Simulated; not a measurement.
The system is BaF2 (Frankdicksonite).

```xyz
3
Lattice="0.0000 3.1000 3.1000 3.1000 0.0000 3.1000 3.1000 3.1000 0.0000" Properties=species:S:1:pos:R:3 pbc="T T T"
Ba    0.0000    0.0000    0.0000
F     4.6501    4.6501    4.6501
F     1.5500    1.5500    1.5500
```

```yaml
Program: an electronic-structure code
Task: single point
Functional: PBE
Potentials_or_basis: built-in PAW
Cutoff: "420 eV (not typed: the program's choice for these potentials)"
k_mesh: 8 × 8 × 8
Occupations: fermi-dirac, width 0.05 eV
Spin: no spin polarisation
```

On this cell: pressure 1.3 GPa; largest force zero by symmetry; band gap on the k mesh 6.83 eV, indirect (least direct gap 6.93 eV).

The same run follows on a disturbed copy (atoms moved at random, drawn with an rms of 0.05 Å):

```xyz
3
Lattice="0.0000 3.1000 3.1000 3.1000 0.0000 3.1000 3.1000 3.1000 0.0000" Properties=species:S:1:pos:R:3 pbc="T T T"
Ba   -0.0181   -0.0150    0.0718
F     4.6497    4.6348    4.6819
F     1.5877    1.5455    1.5268
```

Task: What does the disturbed cell give?

Result: The energy moves by +5.0 meV/atom; pressure 1.4 GPa; largest force 0.279 eV/Å; band gap on the k mesh 6.82 eV, indirect (least direct gap 6.88 eV).

Forces on the atoms (eV/Å):
```
Ba   0.132  0.046 -0.232
F    0.014  0.018  0.004
F   -0.146 -0.064  0.228
```

Stress tensor (GPa, compression positive):
```
 1.45  0.39 -0.18
 0.39  1.46 -0.28
-0.18 -0.28  1.41
```

Caveats: spin-orbit coupling is left out, which moves the levels of the heavy elements.

A k mesh can miss the band edges.

Of two timed runs behind this (PBE single point; inputs of 3 atoms), the shorter took 1.5 s of wall time and the longer 16 s, on one thread of Intel Xeon at 2.3 GHz. Launch command: `dft run input.yaml --threads 1 --pin off --max-ram 3584MiB --backend cpu --events-out ev --progress --plain --runs-dir out`. The hosts were shared, and the program was a development build.
